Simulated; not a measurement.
Ca₄MgB₄H₆C₂O₁₈: Quadrupolar parameters

The cell is a computed structure from the Materials Project (it need not be an observed phase).

Space group C2/m (No. 12); a = 17.9275, b = 8.7109, c = 4.5244 Å, β = 101.98°.

```csv
site,Wyckoff,site symmetry,x,y,z
Ca,8j,1,0.6559,0.2693,0.1585
Mg,2a,2/m,0.0000,0.0000,0.0000
B6,4h,2,0.5000,0.2758,0.5000
B8,4i,m,0.0968,0.0000,0.6186
H10,8j,1,0.5064,0.1131,0.2055
H14,4i,m,0.2134,0.0000,0.6991
C,4i,m,0.3050,0.0000,0.2487
O18,4i,m,0.1011,0.0000,0.3106
O20,8j,1,0.5558,0.3640,0.7202
O24,8j,1,0.5442,0.1789,0.3261
O28,8j,1,0.7154,0.1306,0.6491
O32,4i,m,0.1751,0.0000,0.8241
O34,4i,m,0.3434,0.0000,0.0353
```

One atom of each set is listed; the run and its k-mesh use a cell of 35 atoms with edges of 9.97, 9.97, 4.52 Å.

Computed with an electronic-structure code: DFT, r2SCAN, plane waves and PAW, scalar-relativistic, 500 eV cutoff, Γ-centred 3×3×5 k-points, Fermi–Dirac smearing 0.02 eV.

C_Q = eQV_zz/h, which is 24.18 MHz for Q = 1 b and V_zz = 10²¹ V/m²; η = (V_xx − V_yy)/V_zz.

⁴³Ca: I = 7/2, Q = -40.80 mb; Mg-25: I = 5/2, Q = 199.4 mb; ¹⁰B: I = 3, Q = 84.59 mb; 2H: I = 1, Q = 2.858 mb; ¹⁷O: I = 5/2, Q = -25.58 mb. Quadrupole moments are those of Pyykkö's year-2017 table.

(1) Give the quadrupolar parameters of the distinct sites.

Answers

(1) 

```
site  atoms                                                                    first shell  V_zz (10²¹ V/m²)     η  C_Q (MHz)
  Ca      4                                                             8 O at 2.40–2.99 Å              2.13  0.80      -2.10
  Mg      1                                                             6 O at 2.05–2.13 Å              2.00  0.66       9.64
  B6      2                                                             4 O at 1.47–1.49 Å             -0.16  0.57     -0.323
  B8      2                                                             4 O at 1.41–1.52 Å             -0.78  0.05      -1.59
 H10      4                                                                  1 O at 0.97 Å              4.44  0.09      0.307
 H14      2                                                                  1 O at 0.98 Å              3.87  0.07      0.267
   C      2                                                             3 O at 1.30–1.31 Å              3.19  0.10          –
 O18      2                 1 B at 1.41 Å, 1 Mg at 2.05 Å, angle 117°; also 2 Ca at 2.40 Å              6.02  0.04      -3.72
 O20      4                        2 B at 1.47–1.52 Å, 1 Mg at 2.13 Å; also 1 Ca at 2.52 Å              7.95  0.80      -4.92
 O24      4  1 H at 0.97 Å, 1 B at 1.49 Å, angle 104°; also 1 Ca at 2.42 Å, 1 Mg at 3.18 Å             14.05  0.88      -8.69
 O28      4                                        1 C at 1.31 Å; also 3 Ca at 2.45–2.99 Å             12.62  0.80      -7.81
 O32      2                  1 H at 0.98 Å, 1 B at 1.51 Å, angle 109°; also 2 Ca at 2.58 Å             12.60  0.57      -7.79
 O34      2                                             1 C at 1.30 Å; also 2 Ca at 2.51 Å             11.75  0.88      -7.27
```

At H10 and H14 V_zz points along its bond to O (within 2°) in each case. At B8 V_zz points along its shortest bond, to O (within 2°). At C V_zz stands upright on the plane through its three neighbours (within 1°).

C has no stable isotope with a ground-state quadrupole moment in the table, so no C_Q is given.

At this cell the principal stresses reach 6 GPa in size with r2SCAN, which can matter for small gradients. The largest force is 0.8 eV/Å, so the atoms aren't at the calculated equilibrium and relaxing them would move these values.

The run took 2.5 min of wall time (2.5 min of CPU time) and 1.7 GiB at its peak, on 1 thread of Arm Neoverse V2 (aarch64; 8 cores open to the job, memory cap 2.5 GiB, no GPU), a shared host with a load of 0.7 a core.
